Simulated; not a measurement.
**One structure, 3 elements: Li3As, K3As, Rb3As**

Plane-wave DFT with scalar-relativistic PAW potentials, cutoff 420 eV, Γ-centred meshes chosen by cell and gap, Gaussian smearing with energies taken to zero width. Every cell was relaxed (cell and atoms) in a run of its own, within the symmetry of its start. Functional: PBE.

All members share space group P6_3/mmc and the same sites; only the element on one set of sites changes (Li, K, Rb). Members needn't be the stable form of their composition. Energies over the elements, where given, are against the elements' standard states in the same functional (H₂, N₂, O₂ and halogens uncorrected, Hg as a solid). The first member:

Space group P6_3/mmc (No. 194). a = 4.363 Å, b = 4.363 Å, c = 7.794 Å, α = 90.00°, β = 90.00°, γ = 120.00°
```json
{"atom": "Li", "site": "2b", "symmetry": "-6m2", "x": "0.0000", "y": "0.0000", "z": "0.2500"}
{"atom": "Li", "site": "4f", "symmetry": "3m.", "x": "0.3333", "y": "0.6667", "z": "0.5847"}
{"atom": "As", "site": "2c", "symmetry": "-6m2", "x": "0.3333", "y": "0.6667", "z": "0.2500"}
```

| compound | V (Å³/atom) | a (Å) | c (Å) | gap on mesh (eV) | energy over elements (eV/atom) |
| --- | --- | --- | --- | --- | --- |
| Li3As | 16.06 | 4.363 | 7.794 | 0.65 | -0.722 |
| Rb3As | 44.85 | 6.174 | 10.868 | 0.00 | -0.264 |

Task: Predict the member with K.

Result: V (Å³/atom) 38.52, a (Å) 5.855, c (Å) 10.381, gap on mesh (eV) 0.11, energy over elements (eV/atom) -0.334. Interpolating linearly in period between Li and Rb would give 35.25 Å³/atom (8.5 % too small), with -0.417 eV/atom over the elements. Over the whole series the volume grows at each step down the group; a gap opens only for Li, K (gaps under about 0.1 eV aren't resolved; a zero can be real, or an error of the semilocal functional, which closes small gaps); binding against the elements weakens.

Cost: 7 timed runs behind this took 3.3 s to 1.8 min of wall time each (median 5.7 s), on one thread of Intel Xeon 6975P-C (Granite Rapids) or Intel Xeon Platinum 8259CL (Skylake/Cascade Lake), where recorded. Launch command of the longest: `dft run input.yaml --threads 1 --pin off --max-ram 2560MiB --backend cpu --events-out ev --progress --plain --runs-dir out`. Some hosts were shared, so the times are rough. The program was a development build.
